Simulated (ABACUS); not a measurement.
# SiTe2 (P-3m1) in ABACUS: notebook

The runs below take SiTe2 through single point, with PBE.

Program: ABACUS 3.10.1. These are calculated values, not measurements. Logs are shortened: lines on timing, memory, paths and dates and some standing lists are left out, and cuts for length are marked.

## Step 1: The structure

Symmetry: P-3m1, No. 164, trigonal system. The conventional cell has a = 3.800 Å, b = 3.800 Å, c = 7.079 Å, α = 90.00°, β = 90.00°, γ = 120.00°. Te (site symmetry 3m) is surrounded by 3 Si at 2.72 Å. Around Si (site symmetry -3m) lie 6 Te at 2.72 Å.

The cell comes from a database or a generator and needn't be the stable form of this composition.

## Step 2: Single point, PBE

Input file INPUT:

```
INPUT_PARAMETERS
suffix              SiTe2
calculation         scf
basis_type          lcao
pseudo_dir          ./
orbital_dir         ./
symmetry            1
dft_functional      pbe
ecutwfc             100
pseudo_rcut         10
nspin               1
nbands              22
ks_solver           genelpa
smearing_method     fd
smearing_sigma      0.00367493
scf_thr             1e-07
scf_nmax            100
mixing_type         broyden
mixing_beta         0.7
cal_force           1
cal_stress          1
out_mul             1
```

Input file STRU:

```
ATOMIC_SPECIES
Te 127.6000 Te.upf
Si 28.0850 Si.upf

NUMERICAL_ORBITAL
Te_confined-atom_8au_2s2p2d.orb
Si_confined-atom_7au_2s2p1d.orb

LATTICE_CONSTANT
1.8897261246

LATTICE_VECTORS
3.8004703723 0.0000000000 0.0000000000
-1.9002351861 3.2913038887 0.0000000000
0.0000000000 0.0000000000 7.0790864000

ATOMIC_POSITIONS
Direct

Te
0.0
2
0.6666666667 0.3333333333 0.2265916000 1 1 1
0.3333333333 0.6666666667 0.7734084000 1 1 1

Si
0.0
1
0.0000000000 0.0000000000 0.0000000000 1 1 1
```

Input file KPT:

```
K_POINTS
0
Gamma
8 8 4 0 0 0
```

Potentials or basis: PseudoDojo NC SR 0.4.1 PBE standard, DZP LCAO (the cutoffs set its grid).

Started as:

```bash
$ OMP_NUM_THREADS=1 mpirun -np 4 abacus > log
```

running log:

```text
ABACUS v3.10.1

               Atomic-orbital Based Ab-initio Computation at UStc

 ------------------------------------------------------------------------------------

 READING GENERAL INFORMATION
                           global_out_dir = OUT.SiTe2/
                           global_in_card = INPUT
                               pseudo_dir = ./
                              orbital_dir = ./
                                    DSIZE = 4
                                    GSIZE = 1

 READING UNITCELL INFORMATION
                                    ntype = 2
                  lattice constant (Bohr) = 1.88973
              lattice constant (Angstrom) = 1

 READING ATOM TYPE 1
                               atom label = Te
                      L=0, number of zeta = 2
                      L=1, number of zeta = 2
                      L=2, number of zeta = 2
             number of atom for this type = 2

 READING ATOM TYPE 2
                               atom label = Si
                      L=0, number of zeta = 2
                      L=1, number of zeta = 2
                      L=2, number of zeta = 1
             number of atom for this type = 1

                        TOTAL ATOM NUMBER = 3
DIRECT COORDINATES
    atom                   x                   y                   z     mag                  vx                  vy                  vz
taud_Te1            0.6666666667        0.3333333333        0.2265916000  0.0000        0.0000000000        0.0000000000        0.0000000000
taud_Te2            0.3333333333        0.6666666667        0.7734084000  0.0000        0.0000000000        0.0000000000        0.0000000000
taud_Si1            0.0000000000        0.0000000000        0.0000000000  0.0000        0.0000000000        0.0000000000        0.0000000000

                          Volume (Bohr^3) = 597.557
                             Volume (A^3) = 88.5487

 Lattice vectors: (Cartesian coordinate: in unit of a_0)
             +3.80047                  +0                  +0
             -1.90024             +3.2913                  +0
                   +0                  +0            +7.07909
 Reciprocal vectors: (Cartesian coordinate: in unit of 2 pi/a_0)
            +0.263125           +0.151915                  -0
                   -0           +0.303831                  -0
                   +0                  -0           +0.141261
 The esolver type has been set to : ksdft_lcao

                PAO radial cut off (Bohr) = 10

 Read in pseudopotential file is Te.upf
                     pseudopotential type = NC
          exchange-correlation functional = PBE
                 nonlocal core correction = 1
                        valence electrons = 16
                                     lmax = 2
                           number of zeta = 3
                     number of projectors = 6
[... 209 lines left out ...]
         searching radius unit is (Bohr)) = 1.89
                         PeriodicBoundary = 1
                        Radius(unit:lat0) = 10.9
                                   glayer = [ 5, 5, 3 ]
                             glayer_minus = [ 4, 4, 2 ]

Find the coordinate range of the input atom(unit:lat0).
                                  min_tau = [ -22.8, -13.2, -14.2 ]
                                  max_tau = [ 24.7, 15.4, 19.6 ]
                                BoxNumber = [ 9, 9, 5 ]

 SETUP EXTENDED REAL SPACE GRID FOR GRID INTEGRATION
                          real space grid = [ 45, 45, 90 ]
                 big cell numbers in grid = [ 9, 9, 30 ]
             meshcell numbers in big cell = [ 5, 5, 3 ]
                        extended fft grid = [ 12, 12, 18 ]
                dimension of extened grid = [ 34, 34, 67 ]
                            UnitCellTotal = 75
              Atom number in sub-FFT-grid = 3
    Local orbitals number in sub-FFT-grid = 49
                                ParaV.nnr = 21009
                                 init_chg = atomic

 LCAO ALGORITHM --------------- ION=   1  ELEC=   1--------------------------------

 Density error is 0.0293885395655
----------------------------------------------------------
     Energy           Rydberg                 eV
----------------------------------------------------------
 E_KohnSham     -427.8603031631      -5821.3380710252
 E_Harris       -427.5084394995      -5816.5507202812
 E_Fermi        0.5802369391         7.8945285618
----------------------------------------------------------
[... 91 lines left out ...]
 Density error is 7.45819948604e-09
----------------------------------------------------------
     Energy           Rydberg                 eV
----------------------------------------------------------
 E_KohnSham     -427.8627677040      -5821.3716028249
 E_KS(sigma->0) -427.8623418376      -5821.3658086158
 E_Harris       -427.8627673958      -5821.3715986313
 E_band         -38.8967645444       -529.2176315689
 E_one_elec     -213.8535984182      -2909.6274762913
 E_Hartree      119.2178999785       1622.0427433020
 E_xc           -101.6244340023      -1382.6713584560
 E_Ewald        -231.6017835293      -3151.1039229613
 E_entropy(-TS) -0.0008517327        -0.0115884182
 E_descf        0.0000000000         0.0000000000
 E_exx          0.0000000000         0.0000000000
 E_Fermi        0.5886417933         8.0088824693
----------------------------------------------------------

 charge density convergence is achieved
 final etot is -5821.3716028 eV
 EFERMI = 8.0088824693 eV

 STATE ENERGY(eV) AND OCCUPATIONS    NSPIN == 1
 1/35 kpoint (Cartesian) = 0.0000 0.0000 0.0000 (2526 pws)
       1       -28.6910     0.00781250
       2       -28.6910     0.00781250
       3       -28.6906     0.00781250
       4       -28.6906     0.00781250
       5       -28.6355     0.00781250
       6       -28.6355     0.00781250
[... 134 lines left out ...]
      21        11.8512    1.98200e-35
      22        12.6920    9.85420e-43

[... levels at 29 further k points ...]

 correction force for each atom along direction 1 is -9.83019e-15
 correction force for each atom along direction 2 is -7.48617e-15
 correction force for each atom along direction 3 is -2.52977e-14
------------------------------------------------------------------------------------------
 TOTAL-FORCE (eV/Angstrom)
------------------------------------------------------------------------------------------
                       Te1         0.0000000000         0.0000000000         0.4428396271
                       Te2         0.0000000000         0.0000000000        -0.4428396271
                       Si1         0.0000000000         0.0000000000         0.0000000000
------------------------------------------------------------------------------------------

----------------------------------------------------------------
 TOTAL-STRESS (KBAR)
----------------------------------------------------------------
        15.9879256700        -0.0000000002        -0.0000000000
        -0.0000000002        15.9879256704         0.0000000000
        -0.0000000000         0.0000000000        26.4713794128
----------------------------------------------------------------
 TOTAL-PRESSURE: 19.482410 KBAR

 --------------------------------------------
 !FINAL_ETOT_IS -5821.3716028249227747 eV
 --------------------------------------------
```

stdout:

```text
ABACUS v3.10.1,Local thread limit: 128

               Atomic-orbital Based Ab-initio Computation at UStc

%%%%%%%%%%%%%%%%%%%%%%%%%%%%%%%%%%%%%%%%%%%%%%%%%%%%%%%%%%%%%%%%%%%%%%%%%%%%%%%%%%%%%%%%%%%%%%%%%%%%%%%%%
[... 37 lines left out ...]
 TOTAL-STRESS (KBAR)
----------------------------------------------------------------
        15.9879256700        -0.0000000002        -0.0000000000
        -0.0000000002        15.9879256704         0.0000000000
        -0.0000000000         0.0000000000        26.4713794128
----------------------------------------------------------------
 TOTAL-PRESSURE: 19.482410 KBAR
```

mulliken.txt:

```text
 0
CALCULATE THE MULLIkEN ANALYSIS FOR EACH ATOM
 Total charge:	36
Decomposed Mulliken populations
0                             Zeta of Te              Spin 1
s                                      0              1.9173
s                                      1              0.0322
SUM OVER M+Zeta                                       1.9494

pz                                     0              1.4552
px                                     0              1.2946
py                                     0              1.2535
SUM OVER M                                            4.0033
pz                                     1             -0.0142
px                                     1             -0.0210
py                                     1             -0.0129
SUM OVER M                                           -0.0481
SUM OVER M+Zeta                                       3.9552
[... 69 lines left out ...]
dz^2                                   0              0.0487
dxz                                    0              0.1544
dyz                                    0              0.1574
dx^2-y^2                               0              0.0663
dxy                                    0              0.1043
SUM OVER M                                            0.5312
SUM OVER M+Zeta                                       0.5312

SUM OVER M+Zeta+L                                     3.7575

Total Charge on atom:                 Si              3.7575
```

It took 6.8 s on 4 MPI ranks of AMD EPYC 7B13 (Zen 3), shared host; peak memory 0.44 GiB.

Results:

```yaml
Free_energy: -5821.3716 eV
Pressure: 1.9 GPa
Largest_force: 0.443 eV/Å
Band_gap_on_the_k_mesh: none (metal or under the smearing width)
Mulliken_charges: Te -0.12; Si +0.24 e
```

Forces in eV/Å, atoms in the order of the input:
```
Te   0.000  0.000  0.443
Te   0.000  0.000 -0.443
Si   0.000  0.000  0.000
```

Caveat: the atomic orbitals were generated for these runs and aren't a published set; Mulliken charges move with the basis; this functional lacks dispersion, which binds the layers, so the pressure and a relaxed spacing across them are unreliable; the basis of atomic orbitals isn't converged, which shifts pressures, moduli and gaps.

## Step 3: Single point, PBE (atoms moved at random, drawn with an rms of 0.05 Å)

INPUT is that of step 2.

STRU, as its differences from that of step 2:

```diff
@@ -22,4 +22,4 @@
 2
-0.6666666667 0.3333333333 0.2265916000 1 1 1
-0.3333333333 0.6666666667 0.7734084000 1 1 1
+0.6856690000 0.3446050000 0.2295410000 1 1 1
+0.3173730000 0.6601390000 0.7723520000 1 1 1
 
@@ -28,2 +28,2 @@
 1
-0.0000000000 0.0000000000 0.0000000000 1 1 1
+0.0031700000 0.0046700000 -0.0004470000 1 1 1
```

KPT is that of step 2.

Potentials or basis: PseudoDojo NC SR 0.4.1 PBE standard, DZP LCAO (the cutoffs set its grid).

Started as:

```bash
$ OMP_NUM_THREADS=1 mpirun -np 4 abacus > log
```

Run time: 9.1 s. Hardware: 4 MPI ranks of AMD EPYC 7B13 (Zen 3), shared host; peak memory 0.56 GiB.

The run converged. Its results:

| Quantity | Value |
| --- | --- |
| Free energy | -5821.3694 eV |
| Pressure | 1.6 GPa |
| Largest force | 0.417 eV/Å |
| Band gap on the k mesh | none (metal or under the smearing width) |
| Mulliken charges | Te -0.13, -0.12; Si +0.24 e |

Forces in eV/Å, atoms in the order of the input:
```
Te  -0.168 -0.083  0.252
Te   0.183  0.128 -0.352
Si  -0.015 -0.045  0.100
```

Stress tensor (GPa, compression positive):
```
 1.16 -0.49 -0.95
-0.49  1.74 -0.57
-0.95 -0.57  1.87
```

Levels at points of the mesh, in eV from the Fermi level:
| k point | band 15 | band 16 | band 17 | band 18 | band 19 | band 20 | band 21 | band 22 |
| --- | --- | --- | --- | --- | --- | --- | --- | --- |
| (0.00, 0.00, 0.00) | -0.82 | -0.40 | -0.10 | -0.10 | 0.92 | 3.01 | 3.40 | 3.57 |
| (0.50, 0.00, 0.00) | -3.11 | -2.88 | -1.96 | -0.54 | -0.16 | 2.80 | 4.22 | 4.25 |
| (0.00, 0.50, 0.00) | -3.32 | -2.78 | -1.70 | -0.52 | -0.10 | 2.85 | 4.00 | 4.23 |
| (0.50, 0.50, 0.00) | -3.32 | -2.78 | -1.70 | -0.53 | -0.10 | 2.84 | 4.00 | 4.24 |
| (0.00, 0.00, 0.50) | -0.84 | -0.44 | -0.05 | -0.04 | 1.74 | 2.89 | 3.22 | 3.43 |
| (0.50, 0.00, 0.50) | -2.83 | -2.56 | -1.30 | -0.74 | -0.70 | 2.60 | 3.77 | 3.93 |
| (0.00, 0.50, 0.50) | -2.83 | -2.63 | -1.26 | -0.76 | -0.53 | 2.69 | 3.71 | 4.05 |
| (0.50, 0.50, 0.50) | -2.83 | -2.63 | -1.26 | -0.76 | -0.53 | 2.69 | 3.71 | 4.05 |

Caveat: the atomic orbitals were generated for these runs and aren't a published set; Mulliken charges move with the basis; the basis of atomic orbitals isn't converged, which shifts pressures, moduli and gaps.

## Step 4: Single point, PBE

INPUT, as its differences from that of step 3:

```diff
@@ -22 +22,4 @@
 out_mul             1
+out_chg             1
+out_pot             2
+out_elf             1
```

Input file STRU:

```
ATOMIC_SPECIES
Te 127.6000 Te.upf
Si 28.0850 Si.upf

NUMERICAL_ORBITAL
Te_confined-atom_8au_3s3p3d1f.orb
Si_confined-atom_7au_3s3p2d1f.orb

LATTICE_CONSTANT
1.8897261246

LATTICE_VECTORS
3.8004703723 0.0000000000 0.0000000000
-1.9002351861 3.2913038887 0.0000000000
0.0000000000 0.0000000000 7.0790864000

ATOMIC_POSITIONS
Direct

Te
0.0
2
0.6666666667 0.3333333333 0.2265916000 1 1 1
0.3333333333 0.6666666667 0.7734084000 1 1 1

Si
0.0
1
0.0000000000 0.0000000000 0.0000000000 1 1 1
```

KPT is that of step 3.

Potentials or basis: PseudoDojo NC SR 0.4.1 PBE standard, TZDP LCAO (the cutoffs set its grid).

Started as:

```bash
$ OMP_NUM_THREADS=1 mpirun -np 4 abacus > log
```

running log:

```text
ABACUS v3.10.1

               Atomic-orbital Based Ab-initio Computation at UStc

 ------------------------------------------------------------------------------------

 READING GENERAL INFORMATION
                           global_out_dir = OUT.SiTe2/
                           global_in_card = INPUT
                               pseudo_dir = ./
                              orbital_dir = ./
                                    DSIZE = 4
                                    GSIZE = 1

 READING UNITCELL INFORMATION
                                    ntype = 2
                  lattice constant (Bohr) = 1.88973
              lattice constant (Angstrom) = 1

 READING ATOM TYPE 1
                               atom label = Te
                      L=0, number of zeta = 3
[... 541 lines left out ...]
      21        11.7669    8.10413e-35
      22        12.5375    1.64071e-41

[... levels at 29 further k points ...]

 correction force for each atom along direction 1 is -3.38702e-15
 correction force for each atom along direction 2 is -5.52984e-15
 correction force for each atom along direction 3 is -1.43398e-14
------------------------------------------------------------------------------------------
 TOTAL-FORCE (eV/Angstrom)
------------------------------------------------------------------------------------------
                       Te1         0.0000000000         0.0000000000         0.3010098395
                       Te2         0.0000000000         0.0000000000        -0.3010098395
                       Si1         0.0000000000         0.0000000000         0.0000000000
------------------------------------------------------------------------------------------

----------------------------------------------------------------
 TOTAL-STRESS (KBAR)
----------------------------------------------------------------
         6.6064005359        -0.0000000001        -0.0000000000
        -0.0000000001         6.6064005360         0.0000000000
         0.0000000000        -0.0000000000        19.9920557453
----------------------------------------------------------------
 TOTAL-PRESSURE: 11.068286 KBAR

 --------------------------------------------
 !FINAL_ETOT_IS -5821.5910973082791315 eV
 --------------------------------------------
```

stdout:

```text
ABACUS 4,Local thread limit: 128
v3.10.1

               Atomic-orbital Based Ab-initio Computation at UStc

[... 38 lines left out ...]
 TOTAL-STRESS (KBAR)
----------------------------------------------------------------
         6.6064005359        -0.0000000001        -0.0000000000
        -0.0000000001         6.6064005360         0.0000000000
         0.0000000000        -0.0000000000        19.9920557453
----------------------------------------------------------------
 TOTAL-PRESSURE: 11.068286 KBAR
```

Wall time 14 s (4 MPI ranks of AMD EPYC 7B13 (Zen 3), shared host); peak memory 0.6 GiB.

Results:

| Property | Result |
| --- | --- |
| Free energy | -5821.5911 eV |
| Pressure | 1.1 GPa |
| Largest force | 0.301 eV/Å |
| Band gap on the k mesh | none (metal or under the smearing width) |
| Mulliken charges | Te -0.25; Si +0.50 e |

Forces in eV/Å, atoms in the order of the input:
```
Te   0.000  0.000  0.301
Te   0.000  0.000 -0.301
Si   0.000  0.000  0.000
```

Caveat: the atomic orbitals were generated for these runs and aren't a published set; Mulliken charges move with the basis; this functional lacks dispersion, which binds the layers, so the pressure and a relaxed spacing across them are unreliable; the basis of atomic orbitals isn't converged, which shifts pressures, moduli and gaps.

## Step 5: Overview

| potentials or basis | cell | gap on the mesh (eV) | pressure (GPa) | largest force (eV/Å) |
| --- | --- | --- | --- | --- |
| PseudoDojo NC SR 0.4.1 PBE standard, DZP LCAO (the cutoffs set its grid) | as given | none | 1.9 | 0.44 |
| PseudoDojo NC SR 0.4.1 PBE standard, DZP LCAO (the cutoffs set its grid) | atoms moved at random, drawn with an rms of 0.05 Å | none | 1.6 | 0.42 |
| PseudoDojo NC SR 0.4.1 PBE standard, TZDP LCAO (the cutoffs set its grid) | as given | none | 1.1 | 0.30 |

Alike in all rows: task single point; level PBE; no spin polarisation; k mesh 8 × 8 × 4; cutoff (eV) 1361; smearing fermi-dirac 0.05 eV.

Caveats: the atomic orbitals were generated for these runs and aren't a published set; the basis of atomic orbitals isn't converged, which shifts pressures, moduli and gaps; this functional lacks dispersion, which binds the layers, so the pressure and a relaxed spacing across them are unreliable (some runs).

Absolute energies hang on the potentials; compare differences alone.
